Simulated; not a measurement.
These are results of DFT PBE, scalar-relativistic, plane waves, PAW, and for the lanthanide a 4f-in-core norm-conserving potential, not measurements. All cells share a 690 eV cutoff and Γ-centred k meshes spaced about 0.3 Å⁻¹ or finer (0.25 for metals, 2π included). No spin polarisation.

All energies are static (0 K, no zero-point motion).

Two forms of HoRh were relaxed alike.

A.

```cif
data_structure
_symmetry_space_group_name_H-M 'Pm-3m'
_symmetry_Int_Tables_number 221
_cell_length_a 3.4063
_cell_length_b 3.4063
_cell_length_c 3.4063
_cell_angle_alpha 90.000
_cell_angle_beta 90.000
_cell_angle_gamma 90.000
_cell_volume 39.52
loop_
_atom_site_label
_atom_site_type_symbol
_atom_site_symmetry_multiplicity
_atom_site_Wyckoff_symbol
_atom_site_fract_x
_atom_site_fract_y
_atom_site_fract_z
_atom_site_occupancy
Ho1 Ho 1 a 0.00000 0.00000 0.00000 1
Rh1 Rh 1 b 0.50000 0.50000 0.50000 1
```

B.

```cif
data_structure
_symmetry_space_group_name_H-M 'P6_3/mmc'
_symmetry_Int_Tables_number 194
_cell_length_a 4.2007
_cell_length_b 4.2007
_cell_length_c 5.7498
_cell_angle_alpha 90.000
_cell_angle_beta 90.000
_cell_angle_gamma 120.000
_cell_volume 87.87
loop_
_atom_site_label
_atom_site_type_symbol
_atom_site_symmetry_multiplicity
_atom_site_Wyckoff_symbol
_atom_site_fract_x
_atom_site_fract_y
_atom_site_fract_z
_atom_site_occupancy
Ho1 Ho 2 c 0.33333 0.66667 0.25000 1
Rh1 Rh 2 a 0.00000 0.00000 0.00000 1
```

**Question.** Which would you expect to be lower, and how large is the difference?

**Answer.** A is lower, by 109 meV/atom. A has the caesium chloride type, space group Pm-3m (No. 221), 19.8 Å³/atom and no gap on its mesh; B has the nickel arsenide type, space group P6_3/mmc (No. 194), 22.0 Å³/atom and no gap. Counting all near atoms (those within 1.25 times the shortest distance at each site; a plus sign parts nearer from farther groups), A has Ho 8+6, Rh 8+6 and B has Ho 6, Rh 8. The denser one is the lower, and pressure would at first widen the difference. Both come from trial cells of a structure search. A has the structure into which a cell as deposited in COD relaxes.

Trial moments fell under 0.15 μB along the way in Pm-3m and P6_3/mmc; another start might hold them. With atoms moved at random, A ended within 5 meV/atom of its own energy, in a cell of lower symmetry. Other cells relaxed within their symmetry can be saddle points.

The lanthanide is trivalent by construction, without f bands, f moments or other valences.

Wall time of the runs, where recorded: PBE single point (2 runs, 2 to 4 atoms), 8 to 29 s each on one thread; PBE cell relaxation (4 runs, 2 to 4 atoms), 41 s to 1.9 min each on one thread; PBE phonon run, 28 min on 3 threads. They ran on Arm Neoverse V1. Launch command of the longest: `dft run input.yaml --threads 3 --pin off --max-ram 8448MiB --backend cpu --events-out ev --progress --plain --runs-dir out`. Each time covers all that its run computed. The hosts were shared, so the times are rough. The program was a development build.
